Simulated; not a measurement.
Property card for MnNi

Computed with DFT PBE, scalar-relativistic, plane waves, PAW.

Cutoff 420 eV; k points 14×14×14 on the computed 2-atom cell (Γ-centred); Gaussian smearing, width 0.10 eV; collinear spin from starting moments 3.81 0.93 μB.

The structure is relaxed at this level of theory with its symmetry kept. Whether it is the stable form of this composition wasn't checked.

```cif
data_structure
_symmetry_space_group_name_H-M 'P 1'
_symmetry_Int_Tables_number 1
_cell_length_a 2.9189
_cell_length_b 2.9189
_cell_length_c 2.9189
_cell_angle_alpha 90.000
_cell_angle_beta 90.000
_cell_angle_gamma 90.000
_cell_volume 24.87
loop_
_atom_site_label
_atom_site_type_symbol
_atom_site_fract_x
_atom_site_fract_y
_atom_site_fract_z
_atom_site_occupancy
Mn1 Mn 0.00000 0.00000 0.00000 1
Ni1 Ni 0.50000 0.50000 0.50000 1
```

```json
{
 "Space group": "Pm-3m (No. 221)",
 "Volume per atom": "12.43 Å³",
 "Formation energy from the elements' standard states (uncorrected)": "-0.013 eV/atom",
 "Kohn–Sham band gap": "none (metal)",
 "Density of states at the Fermi level": "1.69 states/eV per cell",
 "Löwdin character within 0.5 eV of the Fermi level": "Ni 3d 44 %, Mn 3d 38 %, unprojected 7 %",
 "Bader charges (e)": "Mn (1 in the cell) 0.51, Ni (1 in the cell) -0.51",
 "Total moment": "4.40 μB per cell",
 "Site moments (μB; atoms counted from 1 over the whole cell)": "Mn (atom 1) 3.46, Ni (atom 2) 0.84"
}
```

Only parallel moments were tried here.

Only this magnetic start was tried.

Time and hardware: 3 timed runs behind this took 17 to 96 s of wall time each, on 1 to 10 threads of Intel Xeon Platinum 8259CL (Skylake/Cascade Lake), where recorded. Launch command of the longest: `dft run input.yaml --threads 10 --pin off --max-ram 40960MiB --backend cpu --events-out ev --progress --plain --runs-dir out`. Some hosts were shared, so the times are rough. The program was a development build.
